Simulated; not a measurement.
# CaSnO3 (Megawite): relaxation and properties, part 4 of 4

The task, for CaSnO3 (Megawite): find the equilibrium cell and compute bands, density of states and charges.

DFT PBE, scalar-relativistic, plane waves, PAW. The steps go on from the part before.

### Step 5. Bands, states and charges

input.yaml

```yaml
crystal:
  lattice:
    - [5.7485022354, 0.0, 0.0]
    - [0.0, 7.9912220021, 0.0]
    - [0.0, 0.0, 5.574493587]
  atoms:
    - { symbol: Ca, position: [0.0535680013, 0.25, 0.9855461275] }
    - { symbol: Ca, position: [0.9464319987, 0.75, 0.0144538725] }
    - { symbol: Ca, position: [0.4464319987, 0.75, 0.4855461275] }
    - { symbol: Ca, position: [0.5535680013, 0.25, 0.5144538725] }
    - { symbol: Sn, position: [0.5, 0.0, 0.0] }
    - { symbol: Sn, position: [0.5, 0.5, 0.0] }
    - { symbol: Sn, position: [0.0, 0.0, 0.5] }
    - { symbol: Sn, position: [0.0, 0.5, 0.5] }
    - { symbol: O, position: [0.4576349404, 0.25, 0.1073723313] }
    - { symbol: O, position: [0.5423650596, 0.75, 0.8926276687] }
    - { symbol: O, position: [0.0423650596, 0.75, 0.6073723313] }
    - { symbol: O, position: [0.9576349404, 0.25, 0.3926276687] }
    - { symbol: O, position: [0.299497369, 0.0564500497, 0.6968881189] }
    - { symbol: O, position: [0.700502631, 0.5564500497, 0.3031118811] }
    - { symbol: O, position: [0.200502631, 0.9435499503, 0.1968881189] }
    - { symbol: O, position: [0.799497369, 0.4435499503, 0.8031118811] }
    - { symbol: O, position: [0.700502631, 0.9435499503, 0.3031118811] }
    - { symbol: O, position: [0.299497369, 0.4435499503, 0.6968881189] }
    - { symbol: O, position: [0.799497369, 0.0564500497, 0.8031118811] }
    - { symbol: O, position: [0.200502631, 0.5564500497, 0.1968881189] }
basis:
  ecutwfc: 420
kpoints:
  mp_grid: { grid: [6, 4, 6] }
  band_path:
    path:
      - [[0.0, 0.0, 0.0], [0.5, 0.0, 0.0], [0.5, 0.5, 0.0], [0.0, 0.5, 0.0], [0.0, 0.0, 0.0], [0.0, 0.0, 0.5], [0.5, 0.0, 0.5], [0.5, 0.5, 0.5], [0.0, 0.5, 0.5], [0.0, 0.0, 0.5]]
      - [[0.5, 0.0, 0.0], [0.5, 0.0, 0.5]]
      - [[0.0, 0.5, 0.0], [0.0, 0.5, 0.5]]
      - [[0.5, 0.5, 0.0], [0.5, 0.5, 0.5]]
    npoints: 10
hamiltonian:
  xc: pbe
scf:
  occupations: { method: gaussian, width: 0.02 }
  n_extra_bands: 50
output:
  forces: true
  stress: true
  eigenvalues: true
  populations: true
  dos: { projected: true, de: 0.02, nscf_kmesh: { grid: [9, 6, 9] } }
  bader: false
  write_density: true
  write_potential: true
  elf: true
  volumetric_format: npy
```

The run is started by

```
dft run input.yaml --threads 8 --pin off --max-ram 22528MiB --backend cpu --events-out ev --progress --plain --runs-dir out
```

What it wrote:

```text
Warning: RAYON_NUM_THREADS=8 ignored (pool sized by the plan → 8); use --threads N
scf.n_extra_bands = 50 over 84 filled bands (N_el = 168.0): the run solves 134 bands
[... 10 set-up lines as earlier in the session ...]
Crystal: 20 atoms, lattice volume = 256.079 Å³
Basis set: ecut = 420 eV, 5019 PW (Γ), exchange–correlation on 80×108×80 points (8 copies of the dense FFT grid, shifted against one another)
Bands: 134, of which v1, the nominal top of the filled ones, is band 84 counted from 1 (83 counted from 0)
[... 2 set-up lines as earlier in the session ...]
k-points: 48 of 144
[... 10 set-up lines as earlier in the session ...]
SCF iter   1: F=—  HF=-38188.394329 eV  |F-HF|=—  |Δ(HF+E_count)|=         —  Δρ=1.15e-3  dr2=1.34e-3  ethr=1.77e-3  ⟨swp⟩=6.9  Hψ=31574  notcnv=0  defer=887
preconditioner: auto → Resta (q_TF=auto, 2.543 Å⁻¹)  ε∞=3.0  [insulator: Δε(μ)=2.354 eV  Ē_g=20.738 eV  σ=0.020 eV  W_gap=1.00  n_scr=66 (ndim 8)  ℏωp=29.4 eV  f_vac=0.005  D(μ)=0.00/eV (n_scr^D=0)  ε∞_Penn≈3.0]
SCF iter   2: F=—  HF=-38188.394368 eV  |F-HF|=—  |Δ(HF+E_count)|=   3.84e-5  Δρ=6.51e-4  dr2=6.18e-4  ethr=7.99e-7  ⟨swp⟩=3.4  Hψ=12718  notcnv=0  defer=2071
SCF iter   3: F=—  HF=-38188.395152 eV  |F-HF|=—  |Δ(HF+E_count)|=   7.84e-4  Δρ=1.66e-4  dr2=4.46e-5  ethr=3.68e-7  ⟨swp⟩=2.0  Hψ=8372  notcnv=0  defer=2071
SCF iter   4: F=—  HF=-38188.394890 eV  |F-HF|=—  |Δ(HF+E_count)|=   2.62e-4  Δρ=6.07e-5  dr2=7.11e-6  ethr=2.65e-8  ⟨swp⟩=2.0  Hψ=7915  notcnv=0  defer=2071
SCF iter   5: F=—  HF=-38188.394890 eV  |F-HF|=—  |Δ(HF+E_count)|=   3.42e-7  Δρ=1.22e-5  dr2=4.71e-7  ethr=4.23e-9  ⟨swp⟩=2.0  Hψ=6907  notcnv=0  defer=2071
SCF iter   6: F=-38188.394891 eV  HF=-38188.394891 eV  |F-HF|=1.45e-8  |Δ(HF+E_count)|=   1.72e-7  Δρ=3.64e-6  dr2=4.54e-8  ethr=5.95e-11  ⟨swp⟩=16.5  Hψ=51126  notcnv=0
SCF 1 converged in 6 iterations: F = -38188.394891 eV  dr2 = 4.54e-8
NSCF: frozen V_eff on 124 k-points
NSCF: frozen V_eff on 100 k-points
SCF converged after 6 iterations
Free energy (F): -38188.394891 eV
Harris-Foulkes:  -38188.394891 eV  (|F-HF|=1.45e-8)
Internal energy: -38188.394891 eV  (E = F + TS)
E sigma→0 (E₀):  -38188.394891 eV
Fermi energy:    9.426949 eV
--- Per-component energies (eV) ---
  E_band       = -657.958614
  E_kinetic    = 3978.762514
  E_local      = -9316.688138  (includes V_loc(G=0)·N_el)
  E_nonlocal   = 712.403966
  E_hartree    = 4171.265151
  E_xc         = -2960.899595
  E_vxc        = -2198.285723  (∫ρ·V_xc dr)
  E_paw        = -21920.468023  (= ΣΔE_a)
  E_vpaw       = -2176.700960  (= ΣTr[D̂ρ^β])
  E_aug_tail   = 0.029355  (compensation charges beyond the density's cutoff)
  E_ewald      = -12852.800121
  E_smearing   = -0.000000  (= −TS)
  E_closure    = -0.000000  (closes the sum)
  Σ components = -38188.394891   (vs F -38188.394891, Δ=0.00e0)
--- Forces (eV/Å), atoms counted from 1 ---
  atom   1  Ca     0.00086369    -0.00000000     0.00078394
  atom   2  Ca    -0.00086369     0.00000000    -0.00078394
  atom   3  Ca    -0.00086369    -0.00000000     0.00078394
  atom   4  Ca     0.00086369     0.00000000    -0.00078394
  atom   5  Sn     0.00000000    -0.00000000     0.00000000
  atom   6  Sn     0.00000000    -0.00000000     0.00000000
  atom   7  Sn     0.00000000     0.00000000     0.00000000
  atom   8  Sn     0.00000000    -0.00000000     0.00000000
  atom   9  O     -0.00002631     0.00000000     0.00062029
  atom  10  O      0.00002631    -0.00000000    -0.00062029
  atom  11  O      0.00002631     0.00000000     0.00062029
  atom  12  O     -0.00002631    -0.00000000    -0.00062029
  atom  13  O      0.00029502    -0.00019880     0.00037898
  atom  14  O     -0.00029502    -0.00019880    -0.00037898
  atom  15  O     -0.00029502     0.00019880     0.00037898
  atom  16  O      0.00029502     0.00019880    -0.00037898
  atom  17  O     -0.00029502     0.00019880    -0.00037898
  atom  18  O      0.00029502     0.00019880     0.00037898
  atom  19  O      0.00029502    -0.00019880    -0.00037898
  atom  20  O     -0.00029502    -0.00019880     0.00037898
  max |Σ_I F_I| component: 5.15e-19 eV/Å
--- Stress (GPa, compression-positive) ---
        0.015923       0.000000      -0.000000
        0.000000       0.023858       0.000000
       -0.000000       0.000000       0.018490
  P = ⅓ Tr σ = 0.0194 GPa (0.194 kbar)
--- Band table (eV; the first three rows and the last of 48) ---
  k-point 0: bands = ["-29.2325", "-29.2279", "-29.2206", "-29.2167", "-11.9143", "-11.9000", "-11.8691", "-11.7524", "-11.6235", "-11.3354", "-11.3319", "-11.3292", "-11.2077", "-11.2048", "-11.2032", "-11.1805", "-11.1753", "-11.1635", "-11.1596", "-11.1564", "-11.1484", "-11.1350", "-11.1308", "-11.1280", "-10.6174", "-10.6041", "-10.5624", "-10.3774", "-10.3729", "-10.3509", "-10.3257", "-10.3234", "-10.2821", "-10.2807", "-10.2512", "-10.2369", "-9.0895", "-7.9045", "-7.7771", "-7.7305", "-7.6533", "-7.6490", "-7.4829", "-7.4141", "-7.1970", "-6.2464", "-6.2043", "-6.1618", "0.4762", "1.9825", "3.7175", "3.8872", "4.1926", "4.2422", "4.2628", "4.4979", "4.8850", "5.6086", "6.0676", "6.1601", "6.2100", "6.2492", "6.3046", "6.6237", "6.8966", "7.0417", "7.3351", "7.4387", "7.4640", "7.5533", "7.5678", "7.6044", "7.6050", "7.6228", "7.7979", "7.8305", "7.8477", "7.9176", "7.9589", "7.9837", "8.0337", "8.0762", "8.1277", "8.1382", "10.6038", "13.0011", "14.6006", "14.6884", "14.7731", "14.7961", "15.1159", "15.3004", "15.5888", "15.9027", "15.9397", "15.9689", "16.1878", "16.1967", "16.2333", "16.4946", "16.5123", "16.6190", "16.6663", "16.7763", "16.7921", "16.9141", "16.9278", "17.0459", "17.0592", "17.2242", "17.5448", "17.6624", "18.0184", "18.1321", "18.3960", "18.9831", "19.5255", "19.6394", "19.7665", "20.0988", "20.3050", "20.7946", "20.8377", "21.0081", "21.0997", "21.1721", "21.3120", "21.6406", "22.2633", "22.7672", "22.9423", "22.9558", "22.9811", "23.4618"]
  k-point 1: bands = ["-29.2318", "-29.2273", "-29.2212", "-29.2174", "-11.8980", "-11.8729", "-11.8392", "-11.7565", "-11.6018", "-11.3894", "-11.3749", "-11.3465", "-11.2030", "-11.2012", "-11.2000", "-11.1796", "-11.1774", "-11.1625", "-11.1602", "-11.1562", "-11.1506", "-11.1369", "-11.1358", "-11.1310", "-10.6107", "-10.5781", "-10.5572", "-10.3957", "-10.3887", "-10.3750", "-10.3538", "-10.3189", "-10.3060", "-10.2817", "-10.2724", "-10.2412", "-8.9708", "-7.8987", "-7.7800", "-7.6681", "-7.6189", "-7.6140", "-7.5498", "-7.4231", "-7.0398", "-6.3370", "-6.3080", "-6.2067", "0.6048", "2.0794", "3.0680", "3.6962", "4.2140", "4.3946", "4.5855", "4.6676", "5.1344", "5.6756", "5.9369", "6.0051", "6.1331", "6.3163", "6.3248", "6.7049", "6.9384", "6.9691", "7.2173", "7.3492", "7.4057", "7.4795", "7.5566", "7.6312", "7.7083", "7.7522", "7.7731", "7.7852", "7.7864", "7.8277", "7.9253", "7.9507", "8.0596", "8.1130", "8.1225", "8.1257", "10.8740", "13.0966", "14.1319", "14.7391", "14.7702", "14.8058", "15.2957", "15.5422", "15.6463", "15.8139", "15.8715", "15.9468", "16.0262", "16.2122", "16.2178", "16.2253", "16.4601", "16.6519", "16.7091", "16.8723", "16.8977", "16.9442", "16.9549", "17.0188", "17.0199", "17.2075", "17.7474", "17.7950", "18.2004", "18.3513", "18.4099", "19.0681", "19.5615", "19.6252", "19.8784", "19.9628", "20.3005", "20.5549", "20.9110", "20.9246", "20.9917", "21.1659", "21.2731", "21.8353", "22.2560", "22.7148", "22.8806", "22.9768", "22.9852", "23.1290"]
  k-point 2: bands = ["-29.2296", "-29.2259", "-29.2227", "-29.2193", "-11.8577", "-11.8044", "-11.7613", "-11.7540", "-11.5443", "-11.5175", "-11.4870", "-11.3961", "-11.1966", "-11.1899", "-11.1878", "-11.1827", "-11.1758", "-11.1629", "-11.1604", "-11.1557", "-11.1552", "-11.1462", "-11.1406", "-11.1366", "-10.5894", "-10.5364", "-10.5353", "-10.4762", "-10.4416", "-10.4263", "-10.3735", "-10.3368", "-10.3039", "-10.2942", "-10.2829", "-10.2629", "-8.6846", "-8.0310", "-7.7677", "-7.7034", "-7.6232", "-7.5786", "-7.3373", "-7.2153", "-6.7978", "-6.5871", "-6.5769", "-6.3386", "0.9729", "2.2556", "2.3544", "3.2549", "4.2789", "4.5249", "4.7401", "5.1423", "5.5814", "5.8131", "5.8437", "5.9529", "5.9762", "6.3509", "6.4836", "6.5718", "6.5781", "6.7653", "7.0735", "7.2887", "7.3749", "7.4610", "7.5046", "7.5219", "7.6714", "7.7111", "7.7809", "7.8081", "7.8351", "7.8387", "7.9533", "7.9791", "8.0700", "8.0912", "8.0968", "8.1832", "11.5243", "13.2664", "13.4239", "14.6165", "14.8884", "15.1168", "15.3407", "15.4788", "15.5003", "15.5162", "15.7610", "15.9237", "16.0947", "16.1301", "16.2057", "16.2969", "16.3350", "16.6385", "16.7370", "16.8366", "16.9009", "16.9532", "17.0611", "17.2380", "17.2874", "17.3211", "18.0004", "18.0365", "18.4413", "18.7493", "18.7952", "19.1991", "19.3490", "19.4135", "19.4498", "20.2849", "20.3002", "20.4564", "20.5613", "20.8701", "21.2737", "21.2975", "21.2993", "21.6335", "22.1209", "22.3136", "22.3464", "23.0559", "23.3580", "23.4041"]
  k-point 47: bands = ["-29.2243", "-29.2243", "-29.2243", "-29.2243", "-11.7781", "-11.7781", "-11.7781", "-11.7781", "-11.5154", "-11.5154", "-11.5154", "-11.5154", "-11.1841", "-11.1841", "-11.1841", "-11.1841", "-11.1629", "-11.1629", "-11.1629", "-11.1629", "-11.1447", "-11.1447", "-11.1447", "-11.1447", "-10.5929", "-10.5929", "-10.5929", "-10.5929", "-10.4039", "-10.4039", "-10.4039", "-10.4039", "-10.2511", "-10.2511", "-10.2511", "-10.2511", "-7.8064", "-7.8064", "-7.8064", "-7.8064", "-7.5789", "-7.5789", "-7.5789", "-7.5789", "-6.6860", "-6.6860", "-6.6860", "-6.6860", "2.5461", "2.5461", "2.5461", "2.5461", "4.5186", "4.5186", "4.5186", "4.5186", "5.7754", "5.7754", "5.7754", "5.7754", "6.0303", "6.0303", "6.0303", "6.0303", "6.9208", "6.9208", "6.9208", "6.9208", "7.4325", "7.4325", "7.4325", "7.4325", "7.6300", "7.6300", "7.6300", "7.6300", "7.8143", "7.8143", "7.8143", "7.8143", "8.1276", "8.1276", "8.1276", "8.1276", "13.7230", "13.7230", "13.7230", "13.7230", "15.4219", "15.4219", "15.4219", "15.4219", "15.7772", "15.7772", "15.7772", "15.7772", "16.1830", "16.1830", "16.1830", "16.1830", "16.6020", "16.6020", "16.6020", "16.6020", "16.9921", "16.9921", "16.9921", "16.9921", "17.6241", "17.6241", "17.6241", "17.6241", "18.5071", "18.5071", "18.5071", "18.5071", "20.0838", "20.0838", "20.0838", "20.0838", "20.5309", "20.5309", "20.5309", "20.5309", "21.4530", "21.4530", "21.4530", "21.4530", "22.3226", "22.3226", "22.3226", "22.3226", "22.8358", "22.8358"]
--- Löwdin populations: 20 sites ---
  site symbol       q [e]
     0     Ca      8.2530
     1     Ca      8.2530
     2     Ca      8.2530
     3     Ca      8.2530
     4     Sn     12.4477
     5     Sn     12.4477
     6     Sn     12.4477
     7     Sn     12.4477
     8      O      6.9720
     9      O      6.9720
    10      O      6.9720
    11      O      6.9720
    12      O      6.9674
    13      O      6.9674
    14      O      6.9674
    15      O      6.9674
    16      O      6.9674
    17      O      6.9674
    18      O      6.9674
    19      O      6.9674
  spilling = 0.009346 (of n_electrons = 168.000000)
```

It took 74 s on 8 threads of Arm Neoverse V2, shared host; peak memory 3.3 GiB.

By site:

| atom | Löwdin electrons |
| --- | --- |
| Ca1 | 8.25 |
| Ca2 | 8.25 |
| Ca3 | 8.25 |
| Ca4 | 8.25 |
| Sn5 | 12.45 |
| Sn6 | 12.45 |
| Sn7 | 12.45 |
| Sn8 | 12.45 |
| O9 | 6.97 |
| O10 | 6.97 |
| O11 | 6.97 |
| O12 | 6.97 |
| O13 | 6.97 |
| O14 | 6.97 |
| O15 | 6.97 |
| O16 | 6.97 |
| O17 | 6.97 |
| O18 | 6.97 |
| O19 | 6.97 |
| O20 | 6.97 |

The Löwdin counts miss 1.57 of the 168 electrons, which the atomic orbitals do not span, so they are no charges.

From bands.tsv, the levels nearest the gap at the path's corners, in eV from the valence-band top:

| point | band 81 | band 82 | band 83 | band 84 | band 85 | band 86 | band 87 | band 88 |
| --- | --- | --- | --- | --- | --- | --- | --- | --- |
| Γ | -0.22 | -0.17 | -0.12 | -0.11 | 2.35 | 4.75 | 6.35 | 6.44 |
| X | -0.19 | -0.19 | -0.16 | -0.16 | 4.22 | 4.22 | 5.90 | 5.90 |
| S | -0.15 | -0.15 | -0.15 | -0.15 | 4.81 | 4.81 | 4.81 | 4.81 |
| Y | -0.16 | -0.16 | -0.11 | -0.11 | 3.37 | 3.37 | 6.65 | 6.65 |
| Γ | -0.22 | -0.17 | -0.12 | -0.11 | 2.35 | 4.75 | 6.35 | 6.44 |
| Z | -0.21 | -0.21 | -0.07 | -0.07 | 4.11 | 4.11 | 5.75 | 5.75 |
| U | -0.20 | -0.20 | 0.00 | 0.00 | 4.88 | 4.88 | 6.59 | 6.59 |
| R | -0.12 | -0.12 | -0.12 | -0.12 | 5.47 | 5.47 | 5.47 | 5.47 |
| T | -0.14 | -0.14 | -0.10 | -0.10 | 4.67 | 4.67 | 4.78 | 4.78 |
| Z | -0.21 | -0.21 | -0.07 | -0.07 | 4.11 | 4.11 | 5.75 | 5.75 |
| X | -0.19 | -0.19 | -0.16 | -0.16 | 4.22 | 4.22 | 5.90 | 5.90 |
| U | -0.20 | -0.20 | 0.00 | 0.00 | 4.88 | 4.88 | 6.59 | 6.59 |
| Y | -0.16 | -0.16 | -0.11 | -0.11 | 3.37 | 3.37 | 6.65 | 6.65 |
| T | -0.14 | -0.14 | -0.10 | -0.10 | 4.67 | 4.67 | 4.78 | 4.78 |
| S | -0.15 | -0.15 | -0.15 | -0.15 | 4.81 | 4.81 | 4.81 | 4.81 |
| R | -0.12 | -0.12 | -0.12 | -0.12 | 5.47 | 5.47 | 5.47 | 5.47 |

Highest filled and lowest empty level along the path:

```
distance (1/Å)  highest filled (eV)  lowest empty (eV)
          0.00                -0.11               2.35
          0.22                -0.14               2.77
          0.44                -0.15               3.69
          0.63                -0.16               4.25
          0.78                -0.15               4.44
          0.94                -0.15               4.81
          1.16                -0.13               3.99
          1.38                -0.11               3.45
          1.56                -0.06               3.06
          1.72                -0.12               2.56
          1.88                -0.11               2.35
          2.10                -0.12               2.73
          2.33                -0.06               3.60
          2.55                -0.10               4.18
          2.77                -0.05               4.60
          2.99                 0.00               4.88
          3.15                -0.01               4.98
          3.30                -0.07               5.27
          3.49                -0.11               5.39
          3.71                -0.09               4.94
          3.93                -0.10               4.67
          4.09                -0.10               4.34
          4.24                -0.08               4.14
          4.38                -0.16               4.24
          4.60                -0.10               4.53
          4.83                 0.00               4.87
          5.00                -0.11               3.43
          5.22                -0.11               3.89
          5.45                -0.10               4.67
          5.62                -0.16               4.92
          5.84                -0.14               5.31
```

States per cell in windows of 1 eV, from dos.tsv and pdos.tsv (zero at the valence-band top):

```
from  to  total  Sn 5s  Sn 5p   O 2p
  -7  -6   2.97   1.04   0.09   1.63
  -6  -5   3.26   0.89   0.23   1.89
  -5  -4   1.38   0.18   0.22   0.91
  -4  -3   7.77   0.04   1.60   5.85
  -3  -2  11.29   0.07   0.92   9.21
  -2  -1  13.65   0.13   0.47  12.15
  -1   0  30.78   0.04   0.13  29.50
   0   1   0.13   0.00   0.00   0.13
   1   2   0.00   0.00   0.00   0.00
   2   3   0.19   0.07   0.00   0.07
   3   4   1.02   0.41   0.06   0.34
   4   5   2.32   0.99   0.19   0.78
   5   6   2.91   1.14   0.39   0.93
   6   7   4.98   0.45   1.38   0.55
   7   8  18.10   0.35   1.93   0.94
```

A further 97 or so states lie below the table's range.

Density in a lattice plane of the grid's cell (edges 5.75 and 5.57 Å, at 0.250 of the third edge), which holds Ca and O.

Ten even steps from ' ' (0.03 e/Å³) to '@' (7.38 e/Å³):
```
**%%##++::                                  ..--
==++==--..                                    ::
........                                        
                                                
                                                
                                                
                        ........                
                      ::==++++--..              
                    ..--**%%%%++::              
::..                ..==##@@%%**--        ..::::
++::..              ..::++****==::      ..--++##
%%==..                ..::--::..        ..==%%@@
##--..                                  ..--##%%
--..                                      ..--==
                      ..                      ..
                  ..--==--..                    
                ..--##%%##--..                  
::--::..        ..==%%@@%%==..                ..
++****==::      ..--**##++::..              ..::
##@@%%**::        ..::::....                ..==
```
Columns run along the first of these edges and rows up along the second, over one cell in 24 and 20 even steps from the bottom left corner. Atoms in the plane (fractional): Ca at (0.05, 0.99), Ca at (0.55, 0.51), O at (0.46, 0.11), O at (0.96, 0.39).

ELF in the same plane.

Values, 12 rows by 12 columns:
```
0.85 0.85 0.78 0.07 0.17 0.45 0.47 0.22 0.03 0.03 0.04 0.59
0.60 0.70 0.26 0.02 0.03 0.05 0.06 0.03 0.03 0.04 0.04 0.11
0.02 0.02 0.02 0.04 0.04 0.02 0.02 0.02 0.02 0.04 0.04 0.02
0.06 0.03 0.03 0.04 0.04 0.10 0.59 0.71 0.27 0.02 0.03 0.05
0.48 0.22 0.03 0.03 0.03 0.60 0.85 0.85 0.76 0.08 0.17 0.44
0.81 0.65 0.16 0.02 0.05 0.80 0.82 0.77 0.81 0.11 0.65 0.82
0.58 0.80 0.38 0.03 0.02 0.49 0.82 0.84 0.62 0.14 0.84 0.59
0.77 0.79 0.31 0.03 0.10 0.11 0.17 0.23 0.08 0.22 0.82 0.76
0.76 0.41 0.06 0.09 0.62 0.81 0.75 0.41 0.06 0.09 0.63 0.81
0.17 0.23 0.07 0.21 0.81 0.76 0.76 0.80 0.32 0.03 0.10 0.11
0.83 0.84 0.62 0.14 0.82 0.60 0.58 0.81 0.38 0.03 0.02 0.49
0.82 0.78 0.84 0.11 0.64 0.83 0.81 0.66 0.17 0.02 0.06 0.77
```
Columns run along the first of these edges and rows up along the second, over one cell in 12 and 12 even steps from the bottom left corner. Atoms in the plane (fractional): Ca at (0.05, 0.99), Ca at (0.55, 0.51), O at (0.46, 0.11), O at (0.96, 0.39).

Both are smooth fields of the valence electrons: close to the nuclei they are not physical.

The highest ELF values outside the cores: 0.86 in the shell around O, 0.6 Å from O; 0.85 beside O, off the lines to its neighbours, 0.7 Å from O.

### Step 6. Summary of results

The summary covers parts 1 to 4. Changes of volume or cell count from the first structure of part 1.

| quantity | value |
| --- | --- |
| relaxed cell | a = 5.749 Å, b = 7.991 Å, c = 5.574 Å, α = 90.00°, β = 90.00°, γ = 90.00° |
| space group (0.01 Å) | Pnma (No. 62) |
| volume | 12.80 Å³/atom |
| formation energy (elements from runs with the same settings, not shown) | -2.22 eV/atom |
| gap | 2.35 eV, indirect on the path |

The relaxed volume is 3.1 % larger than at the start. PBE usually gives cells somewhat too large. It has a gap of 2.35 eV, with the valence top at U and the conduction bottom at Γ on the path. Of the projected weight, the top eV of the valence band is O 2p (98 %), and the lowest eV of the conduction band Sn 5s (37 %) and O 2p (35 %).

The gaps are Kohn-Sham values of a semilocal functional, not quasiparticle or optical gaps. Such gaps usually fall short of the measured ones.
